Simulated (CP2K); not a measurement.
AlP:

```
P Al
1.0
     3.85444    0.00000    0.00000
     1.92722    3.33804    0.00000
     1.92722    1.11268    3.14714
P Al
1 1
Direct
  0.75000 0.75000 0.75000
  0.00000 0.00000 0.00000
```

Base run:

```yaml
Program: CP2K 2026.2
Functional: RPBE
Dispersion: D3
Potentials_or_basis: POTENTIAL_UZH P GTH-PBE-q5, Al GTH-PBE-q3; TZVP-MOLOPT-PBE-GTH basis
Density_cutoff: 6123 eV
k_mesh: 8 × 8 × 8
Occupations: fermi-dirac, width 0.05 eV
Spin: no spin polarisation
```

Its results: band gap on the k mesh 1.74 eV, indirect (least direct gap 3.40 eV); pressure 0.3 GPa.

Problem. After a change of settings the same cell gave: band gap on the k mesh 1.74 eV, indirect (least direct gap 3.40 eV); pressure -7.3 GPa. Which change was it?
A. dispersion from D3 to D3(BJ)+ATM
B. dispersion from D3 to none
C. dispersion from D3 to D4

Solution. A.

Caveats: the potentials were made for another functional, which shifts forces and pressure; the basis of atomic orbitals isn't converged, which shifts pressures, moduli and gaps.

Time and hardware: 5 timed runs behind this (inputs of 2 atoms) took 23 to 34 s of wall time each (median 23 s), on one thread of Intel Xeon 6975P-C (Granite Rapids). For example: RPBE+D4 single point, 23 s; RPBE+D3 single point, 25 s. This isn't a like-for-like benchmark. The hosts were shared, so the times are rough.
